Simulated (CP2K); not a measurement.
MoPt:

```
Pt Mo
1.0
     2.82147    0.00000    0.00000
    -1.41074    2.44347    0.00000
     0.00000    0.00000    4.52709
Pt Mo
1 1
Direct
  0.33333 0.66667 0.50000
  0.66667 0.33333 0.00000
```

The cell comes from a database or a generator and needn't be the stable form of this composition.

Base run:

```yaml
Program: CP2K 2026.2
Functional: RPBE
Potentials_or_basis: POTENTIAL_UZH Pt GTH-PBE-q18, Mo GTH-PBE-q14; TZVP-MOLOPT-PBE-GTH basis
Density_cutoff: 9184 eV
k_mesh: 11 × 11 × 6
Occupations: fermi-dirac, width 0.05 eV
Spin: no spin polarisation
```

Its results: band gap on the k mesh none (metal or under the smearing width); pressure 2.4 GPa.

Problem. The run is repeated on the same cell with these changes: functional from RPBE to rev-vdW-DF2. What comes out?

Solution. Band gap on the k mesh none (metal or under the smearing width); pressure -3.7 GPa.

Caveats: the potentials were made for another functional, which shifts forces and pressure; the basis of atomic orbitals isn't converged, which shifts pressures, moduli and gaps.

Wall-clock times with 2 atoms in the input: RPBE single point, 1.7 min; rev-vdW-DF2 single point, 2.1 min. They ran on one thread of Intel Xeon 6975P-C (Granite Rapids). Launch command: `OMP_NUM_THREADS=1 cp2k.psmp -i mopt_scf.inp -o mopt_scf.out`. This isn't a like-for-like benchmark. The hosts were shared, so the times are rough.
